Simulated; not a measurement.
# ThTe, one cell by several methods

```xyz
2
Lattice="3.8270 0.0000 0.0000 0.0000 3.8270 0.0000 0.0000 0.0000 3.8270" Properties=species:S:1:pos:R:3 pbc="T T T"
Th    0.0000    0.0000    0.0000
Te    1.9135    1.9135    1.9135
```

Atoms are numbered in the order listed.

The cell is COD entry 9008792, as deposited and not checked against the literature; nothing was relaxed.

No spin–orbit coupling, which matters for the heavy atoms here.

Methods: DFT, PBE, PAW with the program's default frozen-core files, scalar-relativistic; DFT, PBE, all-electron LAPW, scalar-relativistic.

For PAW: a Γ-centred 9×9×9 k mesh, Fermi–Dirac smearing of 0.05 eV, cutoff 420 eV, no spin polarisation. LAPW targets a basis error of 0.5 meV/atom. The runs share mesh, smearing and spin set-up. Plane-wave (PAW) pressures include the program's estimate of the Pulay term.

Stress and pressure are positive in compression.

Levels count from the Fermi level.

PAW results:

| quantity | PAW |
| --- | --- |
| pressure (GPa) | 1.83 |
| highest filled level at Γ (eV) | -2.000 |
| lowest empty level at Γ (eV) | 1.341 |
| highest filled level at M (eV) | -1.849 |
| lowest empty level at M (eV) | 0.896 |
| highest filled level at X (eV) | -1.131 |
| lowest empty level at X (eV) | 0.244 |

Q: What does LAPW (all electrons) give for the same quantities?

A: 
```
                      quantity    LAPW
                pressure (GPa)    1.89
highest filled level at Γ (eV)  -2.000
  lowest empty level at Γ (eV)   1.352
highest filled level at M (eV)  -1.852
  lowest empty level at M (eV)   0.893
highest filled level at X (eV)  -1.134
  lowest empty level at X (eV)   0.249
```

Timing: of two timed runs behind this (inputs of 2 atoms), the shorter needed 10 s of wall time and the longer 13 s, on one thread (processor not recorded). The program was a development build.
